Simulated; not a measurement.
Set up this calculation, as the native input.

| Item | Value |
| --- | --- |
| Task | single point |
| Functional | LDA |
| Potentials or basis | built-in PAW |
| Cutoff | 420 eV (not typed: the program's choice for these potentials) |
| k mesh | 12 × 12 × 7 |
| Occupations | methfessel-paxton, width 0.1 eV |
| Spin | collinear spin, ferrimagnetic start |
| Starting moments | [4.0, -2.0] μB |
| Hubbard terms | Mn d U = 7 eV |
| Hubbard projectors | ortho-atomic (the default) |
| Double counting | fll (the default) |

Mn:

```xyz
2
Lattice="2.4836 0.0000 0.0000 -1.2418 2.1509 0.0000 0.0000 0.0000 4.0262" Properties=species:S:1:pos:R:3 pbc="T T T"
Mn   -0.0367    1.3430    1.1343
Mn    1.1443    0.6811    3.0330
```

This isn't the form of Mn at room conditions, which is a 58-atom cubic cell.

The cell isn't the ideal one: atoms moved at random, drawn with an rms of 0.15 Å.

These files were run (other wordings do the same):

input.yaml

```yaml
crystal:
  lattice:
    - [2.4836457705, 0.0, 0.0]
    - [-1.2418228853, 2.1509003313, 0.0]
    - [0.0, 0.0, 4.026195]
  atoms:
    - { symbol: Mn, position: [0.29742, 0.624371, 0.281738], spin: 4.0 }
    - { symbol: Mn, position: [0.619057, 0.316648, 0.753313], spin: -2.0 }
hamiltonian:
  xc: lda
  pseudopotentials: { kind: paw }
  hubbard: { sites: [{ species: Mn, l: d, u_eff: 7.0 }] }
magnetization:
  spin_polarized: true
kpoints:
  mp_grid: { grid: [12, 12, 7] }
scf:
  occupations: { method: methfessel_paxton, width: 0.1 }
output:
  forces: true
  stress: true
  eigenvalues: true
```

Potentials or basis: built-in PAW.

The run is started by

```sh
$ dft run input.yaml --threads 2 --pin off --max-ram 5632MiB --backend cpu --events-out ev --progress --plain --runs-dir out
```

Results of the run:

```json
{
  "Pressure": "88.4 GPa",
  "Largest force": "2.124 eV/Å",
  "Band gap on the k mesh": "none (metal or under the smearing width)",
  "Net moment": "0.00 μB per cell",
  "Absolute moment": "7.05 μB per cell",
  "Site moments": "Mn +3.22, -3.22 μB"
}
```

Caveat: the magnetic or orbital state may not be the lowest; the pressure on the cell as given is tens of GPa; the PAW data sets come from PBE, with cores solved anew for the run's functional, which leaves a small shift of forces and pressure; the U is typed as a test and isn't derived for this compound; forces of over 1 eV/Å show positions far from the minimum, so gaps and moduli don't describe the material at rest.

Run time: 71 s on 2 threads of Intel(R) Xeon(R) 6975P-C (Granite Rapids), on a shared host, peak memory 1 GiB.
